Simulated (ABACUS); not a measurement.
# Bi (Im-3m) in ABACUS: a series of runs

Aim: see how the results for Bi move with the level of theory and the settings. Levels: r2SCAN, PW91. Tasks: single point, relaxation of cell and atoms.

Program: ABACUS 3.10.1. These are calculated values, not measurements. Logs are shortened: lines on timing, memory, paths and dates and some standing lists are left out, and cuts for length are marked.

## Step 1: The structure

Symmetry: Im-3m, No. 229, cubic system. The conventional cell has a = 3.963 Å, b = 3.963 Å, c = 3.963 Å, α = 90.00°, β = 90.00°, γ = 90.00°. Bi (site symmetry m-3m) is surrounded by 8 Bi at 3.43 Å.

This isn't the form of Bi at room conditions, which is rhombohedral.

## Step 2: Single point, r2SCAN

File INPUT:

```
INPUT_PARAMETERS
suffix              Bi
calculation         scf
basis_type          pw
pseudo_dir          ./
symmetry            1
dft_functional      MGGA_X_R2SCAN+MGGA_C_R2SCAN
ecutwfc             76
pseudo_rcut         7
nspin               1
nbands              18
ks_solver           dav
smearing_method     fd
smearing_sigma      0.00367493
scf_thr             1e-08
scf_nmax            100
mixing_type         broyden
mixing_beta         0.7
cal_force           1
cal_stress          1
mixing_tau          1
out_chg             1
kpar                4
```

File STRU:

```
ATOMIC_SPECIES
Bi 208.9804 Bi_ONCV_PBE-1.2.upf

LATTICE_CONSTANT
6.4854235633

LATTICE_VECTORS
-0.5773502692 0.5773502692 0.5773502692
0.5773502692 -0.5773502692 0.5773502692
0.5773502692 0.5773502692 -0.5773502692

ATOMIC_POSITIONS
Cartesian

Bi
0.0
1
0.0000000000 0.0000000000 0.0000000000 1 1 1
```

File KPT:

```
K_POINTS
0
Gamma
6 6 6 0 0 0
```

Potentials or basis: SG15 ONCV 1.2 PBE, plane waves.

Command:

```bash
$ OMP_NUM_THREADS=1 mpirun -np 4 abacus > log
```

running log:

```text
ABACUS v3.10.1

               Atomic-orbital Based Ab-initio Computation at UStc

 ------------------------------------------------------------------------------------

 READING GENERAL INFORMATION
                           global_out_dir = OUT.Bi/
                           global_in_card = INPUT
                               pseudo_dir = ./
                              orbital_dir =
                                    DSIZE = 4
                                    GSIZE = 1

 READING UNITCELL INFORMATION
                                    ntype = 1
                  lattice constant (Bohr) = 6.48542
              lattice constant (Angstrom) = 3.43194

 READING ATOM TYPE 1
                               atom label = Bi
                      L=0, number of zeta = 1
                      L=1, number of zeta = 1
                      L=2, number of zeta = 1
             number of atom for this type = 1

                        TOTAL ATOM NUMBER = 1
CARTESIAN COORDINATES ( UNIT =       6.485423563300 Bohr ).
    atom                   x                   y                   z     mag                  vx                  vy                  vz
tauc_Bi1            0.0000000000        0.0000000000        0.0000000000  0.0000        0.0000000000        0.0000000000        0.0000000000

                          Volume (Bohr^3) = 209.987
                             Volume (A^3) = 31.1169

 Lattice vectors: (Cartesian coordinate: in unit of a_0)
             -0.57735            +0.57735            +0.57735
             +0.57735            -0.57735            +0.57735
             +0.57735            +0.57735            -0.57735
 Reciprocal vectors: (Cartesian coordinate: in unit of 2 pi/a_0)
                   +0           +0.866025           +0.866025
            +0.866025                  +0           +0.866025
            +0.866025           +0.866025                  +0
 The esolver type has been set to : ksdft_pw

                PAO radial cut off (Bohr) = 7

 Read in pseudopotential file is Bi_ONCV_PBE-1.2.upf
                     pseudopotential type = NC
          exchange-correlation functional = PBE
                 nonlocal core correction = 0
                        valence electrons = 15
                                     lmax = 3
                           number of zeta = 0
                     number of projectors = 8
                           L of projector = 0
                           L of projector = 0
                           L of projector = 1
                           L of projector = 1
                           L of projector = 2
                           L of projector = 2
                           L of projector = 3
                           L of projector = 3
 XC functional updated to : MGGA_X_R2SCAN+MGGA_C_R2SCAN
          exchange-correlation functional = MGGA_X_R2SCAN+MGGA_C_R2SCAN
     initial pseudo atomic orbital number = 0

 SETUP THE ELECTRONS NUMBER
            electron number of element Bi = 15
      total electron number of element Bi = 15
            AUTOSET number of electrons:  = 15
[... 116 lines left out ...]
              fft grid for wave functions = [ 36, 36, 36 ]
                    number of plane waves = 3319
                         number of sticks = 303

 PARALLEL PW FOR WAVE FUNCTIONS
     PROC   COLUMNS(POT)             PW
        1            303           3319
 --------------- sum -------------------
        1            303           3319

 SETUP NONLOCAL PSEUDOPOTENTIALS IN PLANE WAVE BASIS
 Bi non-local projectors:
 projector 1 L=0
 projector 2 L=0
 projector 3 L=1
 projector 4 L=1
 projector 5 L=2
 projector 6 L=2
 projector 7 L=3
 projector 8 L=3
      TOTAL NUMBER OF NONLOCAL PROJECTORS = 32

 Init Non-Local PseudoPotential table :
 Init Non-Local-Pseudopotential done.

                                     npwx = 2343

 -------------------------------------------
 SELF-CONSISTENT
 -------------------------------------------
                                 init_chg = atomic

 PW ALGORITHM --------------- ION=   1  ELEC=   1--------------------------------
 Notice: Threshold on eigenvalues was too large.
 hsover_error=0.15 > DRHO=0.00963508
 Origin diag ethr = 0.01
 New diag ethr = 6.42339e-05

 Density error is 0.00731464395543
                          Error Threshold = 6.42338946058e-05
----------------------------------------------------------
     Energy           Rydberg                 eV
----------------------------------------------------------
 E_KohnSham     -135.1851679987      -1839.2885698698
 E_Harris       -134.8398436935      -1834.5901916605
 E_Fermi        0.8736730292         11.8869313857
----------------------------------------------------------
[... 63 lines left out ...]
 Density error is 2.51885049719e-10
                          Error Threshold = 1.5763560079e-10
----------------------------------------------------------
     Energy           Rydberg                 eV
----------------------------------------------------------
 E_KohnSham     -135.2155878030      -1839.7024525405
 E_KS(sigma->0) -135.2150902958      -1839.6956836068
 E_Harris       -135.2154846309      -1839.7010488122
 E_band         -5.4722812730        -74.4542063718
 E_one_elec     -36.9379140570       -502.5661034091
 E_Hartree      26.1188523480        355.3652171539
 E_xc           -15.0541084229       -204.8216528606
 E_Ewald        -109.3414226567      -1487.6663755572
 E_entropy(-TS) -0.0009950146        -0.0135378675
 E_descf        0.0000000000         0.0000000000
 E_exx          0.0000000000         0.0000000000
 E_Fermi        0.8752965293         11.9090202377
----------------------------------------------------------

 charge density convergence is achieved
 final etot is -1839.7024525 eV
 EFERMI = 11.909020238 eV

 STATE ENERGY(eV) AND OCCUPATIONS    NSPIN == 1
 1/4 kpoint (Cartesian) = 0.0000 0.0000 0.0000 (2315 pws)
       1       -10.5809     0.00925926
       2       -10.5809     0.00925926
       3       -10.5809     0.00925926
       4       -10.4261     0.00925926
       5       -10.4261     0.00925926
       6       -2.11822     0.00925926
[... 59 lines left out ...]
       6       0.935516      0.0555556
[... 10 lines left out ...]
      17        33.8665        0.00000
      18        34.9707        0.00000

------------------------------------------------------------------------------------------
 TOTAL-FORCE (eV/Angstrom)
------------------------------------------------------------------------------------------
                       Bi1         0.0000000000         0.0000000000         0.0000000000
------------------------------------------------------------------------------------------

----------------------------------------------------------------
 TOTAL-STRESS (KBAR)
----------------------------------------------------------------
       -10.9354898224         0.0000000000         0.0000000000
         0.0000000000       -10.9354898224        -0.0000000000
        -0.0000000000        -0.0000000000       -10.9354898224
----------------------------------------------------------------
 TOTAL-PRESSURE: -10.935490 KBAR

 --------------------------------------------
 !FINAL_ETOT_IS -1839.7024525405452096 eV
 --------------------------------------------
```

Wall time 16 s (4 MPI ranks of Intel Xeon Platinum 8223CL at 3.00GHz (Skylake/Cascade Lake), shared host); peak memory 0.32 GiB.

What came out:

```yaml
Free_energy: -1839.7025 eV
Pressure: -1.1 GPa
Band_gap_on_the_k_mesh: none (metal or under the smearing width)
```

Levels at points of the mesh, in eV from the Fermi level:
```tsv
k point	band 4	band 5	band 6	band 7	band 8	band 9	band 10	band 11
(0.00, 0.00, 0.00)	-22.34	-22.34	-14.03	5.33	5.33	5.33	9.91	11.75
(0.50, 0.50, 0.00)	-22.34	-22.24	-10.97	-4.94	1.73	3.86	7.02	8.72
(0.50, 0.50, 0.50)	-22.26	-22.26	-8.87	-1.70	-1.70	-1.70	4.68	4.68
```

Caveat: the k mesh is coarse (spacing up to 0.37 Å⁻¹), so the values aren't converged; the potentials were made for another functional, which shifts forces and pressure; spin-orbit coupling is left out, which moves the levels of the heavy elements.

## Step 3: Relaxation of cell and atoms, r2SCAN

File run_abacus.py:

```python
"""Relaxation by an ASE optimiser with ABACUS as a small file-based calculator."""
import re
import subprocess
import numpy as np
from ase.calculators.calculator import Calculator, all_changes
from ase.filters import FrechetCellFilter
from ase.io import read
from ase.optimize import BFGS
from ase.stress import full_3x3_to_voigt_6_stress
from ase.units import Bohr, GPa

atoms = read("Bi.cif")
atoms = atoms[(-atoms.numbers).argsort(kind="stable")]  # ABACUS lists atoms element by element
pseudo = {'Bi': 'Bi_ONCV_PBE-1.2.upf'}
orbital = {}
magmoms = None
kmesh = [6, 6, 6]
params = {
    'suffix': 'Bi',
    'calculation': 'scf',
    'basis_type': 'pw',
    'pseudo_dir': './',
    'symmetry': 1,
    'dft_functional': 'MGGA_X_R2SCAN+MGGA_C_R2SCAN',
    'ecutwfc': 76,
    'pseudo_rcut': 7,
    'nspin': 1,
    'nbands': 12,
    'ks_solver': 'dav',
    'smearing_method': 'fd',
    'smearing_sigma': 0.00367493,
    'scf_thr': 1e-08,
    'scf_nmax': 100,
    'mixing_type': 'broyden',
    'mixing_beta': 0.7,
    'cal_force': 1,
    'cal_stress': 1,
    'mixing_tau': 1,
    'kpar': 4,
}

def write_input(atoms):
    symbols = atoms.get_chemical_symbols()
    elements = list(dict.fromkeys(symbols))
    lines = ["ATOMIC_SPECIES"] + [f"{e} {atoms.get_masses()[symbols.index(e)]:.4f} {pseudo[e]}" for e in elements]
    if orbital:
        lines += ["", "NUMERICAL_ORBITAL"] + [orbital[e] for e in elements]
    lines += ["", "LATTICE_CONSTANT", f"{1 / Bohr:.10f}", "", "LATTICE_VECTORS"]
    lines += [" ".join(f"{x:.10f}" for x in v) for v in atoms.cell]
    lines += ["", "ATOMIC_POSITIONS", "Direct"]
    for e in elements:
        lines += ["", e, "0.0", str(symbols.count(e))]
        for i, p in enumerate(atoms.get_scaled_positions(wrap=False)):
            if symbols[i] == e:
                mag = "" if magmoms is None else " mag " + " ".join(str(x) for x in (magmoms[i] if isinstance(magmoms[i], list) else [magmoms[i]]))
                lines.append(" ".join(f"{x:.10f}" for x in p) + " 1 1 1" + mag)
    open("STRU", "w").write("\n".join(lines) + "\n")
    open("KPT", "w").write("K_POINTS\n0\nGamma\n%d %d %d 0 0 0\n" % tuple(kmesh))
    open("INPUT", "w").write("INPUT_PARAMETERS\n" + "".join(f"{k:<20s}{v}\n" for k, v in params.items()))

class Abacus(Calculator):
    implemented_properties = ["energy", "free_energy", "forces", "stress"]

    def calculate(self, atoms=None, properties=("energy",), system_changes=all_changes):
        super().calculate(atoms, properties, system_changes)
        write_input(self.atoms)
        subprocess.run(['mpirun', '-np', '4', 'abacus'], check=True)
        log = open("OUT.Bi/running_scf.log").read()
        if "charge density convergence is achieved" not in log:
            raise RuntimeError("SCF not converged")
        rows = lambda title, n: np.array([l.split()[-3:] for l in log.split(title)[-1].split("\n")[2:2 + n]], float)
        energy = float(re.findall(r"FINAL_ETOT_IS (\S+)", log)[-1])
        stress = -rows("TOTAL-STRESS", 3) / 10 * GPa  # ABACUS prints kbar, compression positive
        self.results = dict(energy=energy, free_energy=energy, forces=rows("TOTAL-FORCE", len(self.atoms)), stress=full_3x3_to_voigt_6_stress(stress))

atoms.calc = Abacus()
opt = BFGS(FrechetCellFilter(atoms), logfile="opt.log", trajectory="relax.traj")
print("optimiser converged:", opt.run(fmax=0.03, steps=60))
```

File Bi.cif:

```cif
data_Bi
_cell_length_a 3.43193835
_cell_length_b 3.43193835
_cell_length_c 3.43193835
_cell_angle_alpha 109.47122063
_cell_angle_beta 109.47122063
_cell_angle_gamma 109.47122063
_space_group_name_H-M_alt 'P1'
_space_group_name_Hall 'P 1'
_space_group_IT_number 1
loop_
_space_group_symop_operation_xyz
'x,y,z'
loop_
_atom_site_label
_atom_site_type_symbol
_atom_site_symmetry_multiplicity
_atom_site_Wyckoff_symbol
_atom_site_fract_x
_atom_site_fract_y
_atom_site_fract_z
_atom_site_occupancy
Bi1 Bi 1 a 0.0000000000 0.0000000000 0.0000000000 1
```

Potentials or basis: SG15 ONCV 1.2 PBE, plane waves.

Command:

```bash
$ OMP_NUM_THREADS=1 python run_abacus.py > log
```

Wall time 31 s (4 MPI ranks of Intel Xeon Platinum 8223CL at 3.00GHz (Skylake/Cascade Lake), shared host); peak memory 0.36 GiB.

The run converged. Its results:

| Quantity | Value |
| --- | --- |
| Free energy | -1839.7043 eV |
| Relaxed volume | 30.54 Å³/atom |
| Relaxed cell | a = 3.411 Å, b = 3.411 Å, c = 3.411 Å, α = 109.47°, β = 109.47°, γ = 109.47° |
| Space group after relaxing (to 0.05 Å) | Im-3m (No. 229) |
| Energy gained by relaxing | 1.9 meV/atom |
| Ionic steps | 3 |
| Pressure after relaxing | 0.0 GPa |
| Band gap on the k mesh | none (metal or under the smearing width) |

Step by step:
| step | energy change (eV) | largest force (eV/Å) | pressure (GPa) | volume (Å³) |
| --- | --- | --- | --- | --- |
| 1 | 0.0000 | 0.0000 | -1.10 | 31.12 |
| 2 | -0.0014 | 0.0000 | -0.57 | 30.83 |
| 3 | -0.0019 | 0.0000 | 0.01 | 30.54 |

Final structure:
```
Bi
1.0
     3.41065    0.00000    0.00000
    -1.13688    3.21559    0.00000
    -1.13688   -1.60780    2.78479
Bi
1
Direct
  0.00000 0.00000 0.00000
```

Levels at points of the mesh, in eV from the Fermi level:
```csv
k point,band 5,band 6,band 7,band 8,band 9,band 10
"(0.00, 0.00, 0.00)",-22.33,-14.14,5.49,5.49,5.49,10.17
"(0.50, 0.50, 0.00)",-22.22,-10.98,-5.04,1.78,3.94,7.11
"(0.50, 0.50, 0.50)",-22.25,-8.80,-1.73,-1.73,-1.73,4.68
```

Caveat: the k mesh is coarse (spacing up to 0.37 Å⁻¹), so the values aren't converged; the potentials were made for another functional, which shifts forces and pressure; spin-orbit coupling is left out, which moves the levels of the heavy elements.

(Part 1 of 2 ends here.)
